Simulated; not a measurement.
## ZnO: energy along a strain

ZnO, P6_3mc, a = 3.279 Å, c = 5.293 Å. The program: PBE, PAW, 420 eV, Γ-centred 12×12×6 mesh on 4 atoms, Gaussian smearing 0.05 eV; no spin polarisation. Cell vectors (Å): 3.279 0.000 0.000; -1.640 2.840 0.000; 0.000 0.000 5.293. The cell is strained by x per cent times the pattern (0 0 0 1 0 0) in the order xx yy zz yz xz xy (engineering shears), with fractional coordinates held. y is the free energy over the start, V0 = 12.325 Å³/atom. Symmetry makes y even in x.

```tsv
x (%)	y (meV/atom)
-4.00	?
-2.00	0.78
0.00	0.00
0.50	0.05
1.00	0.19
1.50	0.44
2.50	1.22
3.00	1.75
3.50	2.39
```

Task: Fit y = c2 x² + c4 x⁴ to the other rows, get the stiffness along the pattern, and predict the missing energy.

Result: Least squares on the rows shown. y = 0.1946 x² + 2.869×10⁻⁵ x⁴. The clamped-ion stiffness p·C·p = 2 × 1.946 eV × 160.2 / 12.325 Å³ = 51 GPa, which is C44 in these axes. At x = -4.00 the fit asked for gives 3.12 meV/atom. The run gave 3.13 meV/atom, so the fit is 0.01 meV/atom too low, a small miss on the scale of the series.

Cost: 9 runs of about 2.5 core-minutes in all, on Intel Xeon Platinum 8488C (Sapphire Rapids) (shared hosts).